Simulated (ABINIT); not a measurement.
Input of an ABINIT 10.8.3 (patched build) run:

run.abi

```
# Datasets: ground state, then fixed potential
ndtset 2

# Pseudopotentials
pp_dirpath "./"
pseudos "Pd.LDA_PW-JTH.xml, Ti.LDA_PW-JTH.xml"

# Structure
acell 3.18 3.18 3.18 Angstrom
rprim
     1.0000000000     0.0000000000     0.0000000000
     0.0000000000     1.0000000000     0.0000000000
     0.0000000000     0.0000000000     1.0000000000
ntypat 2
znucl 46 22
natom 2
typat 1 2
xred
     0.0000000000     0.0000000000     0.0000000000
     0.5000000000     0.5000000000     0.5000000000

# Plane-wave basis
ecut 23.0
pawecutdg 45.0

# Exchange and correlation
ixc 2

# Bands and occupations
occopt 3
tsmear 0.05 eV

# SCF cycle
nstep 100

# Output
iomode 3
prtwf 0
prteig 0
prtebands 0
enunit 1
prtden1 1
prtvha1 1
prtvclmb1 1
prtpot1 1

# Dataset 1
kptopt1 1
ngkpt1 8 8 8
nshiftk1 1
shiftk1 0.0 0.0 0.0
nband1 19
tolvrs1 1.0e-9

# Dataset 2: bands along G-X-M-G-R-X
iscf2 -2
getden2 1
nband2 23
nbdbuf2 2
tolwfr2 1.0e-12
kptopt2 -5
ndivsm2 8
prteig2 1
prtvol2 -3
kptbounds2
     0.0000000000     0.0000000000     0.0000000000
     0.0000000000     0.5000000000     0.0000000000
     0.5000000000     0.5000000000     0.0000000000
     0.0000000000     0.0000000000     0.0000000000
     0.5000000000     0.5000000000     0.5000000000
     0.0000000000     0.5000000000     0.0000000000
```

Potentials or basis: JTH PAW LDA v2.0.

Launch:

```console
$ abinit run.abi > log 2>&1
```

What does it give for the pressure?

-11.1 GPa.

What does it give for the band gap on the k mesh?

None (metal or under the smearing width).

Levels at the corners of the path, in eV from the Fermi level:
```
point  band 13  band 14  band 15  band 16  band 17  band 18
    Γ    -2.97    -2.97     0.46     0.46     2.13     2.13
    X    -3.27    -2.58    -0.84    -0.54     0.38     0.38
    M    -1.88    -0.71     0.57     0.57     0.88     2.17
    Γ    -2.97    -2.97     0.46     0.46     2.13     2.13
    R    -1.83    -1.64    -1.64    -1.64     2.31     2.31
    X    -3.27    -2.58    -0.84    -0.54     0.38     0.38
```

Run time: the LDA-PZ band structure behind this (2 atoms in its input) took 2.2 min of wall time on one thread of Arm Neoverse V1. The host was shared with other jobs, which can slow a run.
